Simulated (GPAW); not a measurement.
YSb:

```
Sb Y
1.0
     0.00000    3.09500    3.09500
     3.09500    0.00000    3.09500
     3.09500    3.09500    0.00000
Sb Y
1 1
Direct
  0.00000 0.00000 0.00000
  0.50000 0.50000 0.50000
```

* Program: GPAW 26.7.0
* Task: relaxation of cell and atoms
* Functional: PBEsol
* Potentials or basis: PAW data sets generated in the run's folder for this functional
* Cutoff: 600 eV
* Basis: pw
* k mesh: 8 × 8 × 8
* Occupations: fermi-dirac, width 0.05 eV
* Spin: no spin polarisation

At the start: pressure -2.3 GPa; volume 29.65 Å³/atom.

Task: How do energy, volume and symmetry change on relaxing?

Result: Over 4 steps the energy falls by 8.1 meV/atom and the volume is 28.53 Å³/atom (-3.8 %); space group Fm-3m (No. 225, to 0.05 Å).

Step by step:
| step | energy change (eV) | largest force (eV/Å) | pressure (GPa) | volume (Å³) |
| --- | --- | --- | --- | --- |
| 1 | 0.0000 | 0.0000 | -2.35 | 59.29 |
| 2 | -0.0070 | 0.0000 | -1.81 | 58.75 |
| 3 | -0.0163 | 0.0000 | 0.08 | 56.99 |
| 4 | -0.0163 | 0.0000 | 0.00 | 57.06 |

Final structure:
```
Sb Y
1.0
     0.00000    3.05563    3.05563
     3.05563    0.00000    3.05563
     3.05563    3.05563    0.00000
Sb Y
1 1
Direct
  0.00000 0.00000 0.00000
  0.50000 0.50000 0.50000
```

Caveat: the real-space grid changes only in steps as the cell moves.

The PBEsol cell relaxation behind this (2 atoms in its input) took 84 s of wall time on one thread of Arm Neoverse V1. The host was shared with other jobs, which can slow a run.
